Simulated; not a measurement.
Here is an unrelaxed guess for AlO2.

```
CELL_PARAMETERS angstrom
3.76759 -1.78651 0.00000
3.76759 1.78651 0.00000
-1.38483 0.00000 5.95693
ATOMIC_POSITIONS crystal
Al 0.59318 0.74989 0.89336
Al 0.74989 0.59318 0.39336
O 0.60103 0.92582 0.26517
O 0.92582 0.60103 0.76517
O 0.51757 0.45026 0.28814
O 0.45026 0.51757 0.78814
```

Level of theory: DFT PBE, scalar-relativistic, plane waves, PAW. Settings: cutoff 420 eV, Γ-centred mesh 6×6×4 on the computed 6-atom cell, Gaussian smearing of 0.10 eV; no spin polarisation.

Formation energies are uncorrected and refer to the elements' standard structures at the same level (O₂ as a molecule).

Problem. What does a single point on this coarse mesh give?

Solution. The pressure is 53.3 GPa (the mean over three directions, positive in compression), the largest force is 20.10 eV/Å, and the energy is +0.22 eV/atom against the elements. The shortest distance is 1.42 Å, so close that the PAW spheres overlap strongly and these values are rough.

Problem. Is it a good guess?

Solution. A poor one: relaxing gains about 2.2 eV/atom (the start's value is from the coarse mesh, so the gain is rough) in 31 ionic steps and ends at −2.00 eV/atom on the finer mesh. The symmetry goes from Cc (No. 9) to Amm2 (No. 38), and the primitive cell from 6 to 3 atoms. The volume per atom shrinks by 21.0 %, from 13.4 to 10.6 Å³. The shortest distance goes from 1.42 Å (Al–O) to 1.82 Å (Al–O). Conventional cell: a = 3.546 Å, b = 3.492 Å, c = 5.113 Å. Al has 5 O at 1.82–1.89 Å; around O on its first site lie 3 Al at 1.84–1.89 Å; around O on its second site lie 2 Al at 1.82 Å.

The last run used collinear spin, a 14×16×16 mesh (in the run's order of axes) for its 3-atom cell and Gaussian smearing of 0.10 eV. Another magnetic order may lie lower. The relaxation can't lower the symmetry of the start, and the grade says only how near the guess is to its own end. A later test with randomly moved atoms came back to the same energy, though modes that don't fit the test's cell weren't probed. Another cell of AlO2 relaxed alike, in Pnma (a cell as deposited in COD), lies 125 meV/atom lower, so this cell isn't the stable form at this level.

Wall times, where recorded: PBE single point (3 runs, 3 to 6 atoms), 5.1 to 27 s each; PBE cell relaxation (3 runs, 3 to 12 atoms), 1.7 to 7.1 min each. They ran on one thread of Intel Xeon Platinum 8375C (Ice Lake). Launch command: `dft run input.yaml --threads 1 --pin off --max-ram 2560MiB --backend cpu --events-out ev --progress --plain --runs-dir out`. Each time covers all that its run computed. The hosts were shared, so the times are rough. The program was a development build.
